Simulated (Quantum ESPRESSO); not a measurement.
# ScAl under changes of volume

One of the cells (19.142 Å³/atom); the others are scaled copies at fixed shape and fractional positions:

```
CELL_PARAMETERS angstrom
3.37035 0.00000 0.00000
0.00000 3.37035 0.00000
0.00000 0.00000 3.37035
ATOMIC_POSITIONS crystal
Sc 0.50000 0.50000 0.50000
Al 0.00000 0.00000 0.00000
```

The cell comes from a database or a generator and needn't be the stable form of this composition.

| Quantity | Value |
| --- | --- |
| Program | Quantum ESPRESSO 7.5 |
| Functional | PBE |
| Potentials or basis | SSSP 1.3 efficiency PBE |
| Cutoff | 816 eV |
| Density cutoff | 5987 eV |
| k mesh | 8 × 8 × 8 |
| Occupations | fermi-dirac, width 0.05 eV |
| Spin | no spin polarisation |

```tsv
volume (Å³/atom)	energy over the lowest point (meV/atom)	pressure (GPa)
17.994	23.30	6.2
18.377	11.02	4.2
18.759	?	?
19.142	0.00	0.6
19.525	0.42	-0.9
19.908	4.28	-2.2
20.291	11.25	-3.5
```

**Question.** What does the run at 18.759 Å³/atom give?

**Answer.** Energy over the lowest point 3.40 meV/atom; pressure 2.3 GPa.

Worked out: A Birch-Murnaghan fit of order 3 (a polynomial in V^(-2/3)) to the other rows has its minimum at 19.29 Å³/atom with B0 = V·E''(V) = 77 GPa and B' = 4.1. It gives 3.41 meV/atom at 18.759 Å³/atom, against the run's 3.40, and -dE/dV = 2.3 GPa, against 2.3.

Energies are extrapolated to zero smearing.

Run times: 7 timed runs behind this (PBE single point; inputs of 2 atoms) took 14 to 22 s of wall time each (median 15 s), on one thread of Arm Neoverse V1. Launch command: `OMP_NUM_THREADS=1 pw.x -in pw.in > pw.out`. The hosts were shared, so the times are rough.
